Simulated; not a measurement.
**Ga2AsP (R3m), random displacements**

Method: DFT PBEsol, scalar-relativistic, plane waves, PAW. Cutoff 420 eV, Γ-centred 12×12×12 k-points, Gaussian smearing of 0.05 eV. No spin polarisation. Energies are free energies at this smearing, counted from the undisturbed cell; pressure is positive in compression.

The undisturbed cell (as given, not relaxed at this level, and it needn't be the usual structure):

```
CELL_PARAMETERS angstrom
1.96511 1.13456 6.41726
-1.96511 1.13456 6.41726
0.00000 -2.26911 6.41726
ATOMIC_POSITIONS crystal
Ga 0.99756 0.99756 0.99756
Ga 0.50249 0.50249 0.50249
P 0.62502 0.62502 0.62502
As 0.12493 0.12493 0.12493
```

The atoms are displaced (Å, in the unstrained cell):

```csv
atom,ux,uy,uz
Ga1,0.051,0.023,0.005
Ga2,-0.201,-0.008,-0.047
P3,0.002,0.060,0.163
As4,0.148,-0.076,-0.122
```

Strain (Voigt, engineering shear): (0.0236, 0.0776, -0.0246, 0.0835, -0.0491, -0.1542).

Q: What are the energy change, the stress and the forces?

A: ΔE = 330.7 meV/atom; stress (xx, yy, zz, yz, xz, xy; compression positive) (-1.16, -6.04, 4.53, -4.73, 1.60, 2.99) GPa.
| atom | Fx (eV/Å) | Fy | Fz |
| --- | --- | --- | --- |
| Ga1 | -0.98 | -0.42 | -1.24 |
| Ga2 | 2.37 | -0.92 | 0.88 |
| P3 | 1.04 | 0.24 | -1.55 |
| As4 | -2.42 | 1.10 | 1.91 |

Cost: 1 run of about 1.7 core-minutes, on Intel Xeon 6975P-C (Granite Rapids) (shared hosts).